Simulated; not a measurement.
**Calculated coordination and 7Li quadrupole coupling for Li₆ZnO₄**

Cell: a Materials Project structure (computed, not necessarily an observed phase), its atoms then relaxed with PBE in this cell.

Space group P4_2/nmc:1 (No. 137); a = 6.4790, c = 4.6069 Å.

```
site  Wyckoff  site symmetry       x       y       z
 Li1       4d           2mm.  0.0000  0.5000  0.4592
 Li3       8f            ..2  0.2825  0.7175  0.5000
  Zn       2b           -4m2  0.5000  0.5000  0.0000
   O       8g            .m.  0.7358  0.0000  0.2803
```

One atom of each set is listed.

Method: Kohn–Sham DFT, PBE, plane waves and PAW, scalar-relativistic, 420 eV cutoff, Γ-centred 3×3×5 k-points, Fermi–Dirac smearing 0.02 eV.

Q(7Li) = -40.10 mb.

Task: Rank these Li sites by |C_Q|, smallest first.
A. Li3: 4 O at 1.94–2.09 Å; also 2 Li at 2.32 Å
B. Li1: 4 O at 1.88–1.94 Å

Result: B (0.034 MHz, η = 0.35), A (0.188 MHz, η = 0.68).

With these PAW files V_zz is typically within 2 to 3 % of all-electron values, but misses above 10 % occur on Li.

The run behind this (22 atoms in its input) took 18 s of wall time on one thread of Intel Xeon 6975P-C (Granite Rapids). The command was `dft run input.yaml --threads 1 --pin off --max-ram 2560MiB --backend cpu --events-out ev --progress --plain --runs-dir out`. The host was shared with other jobs. The program was a development build.
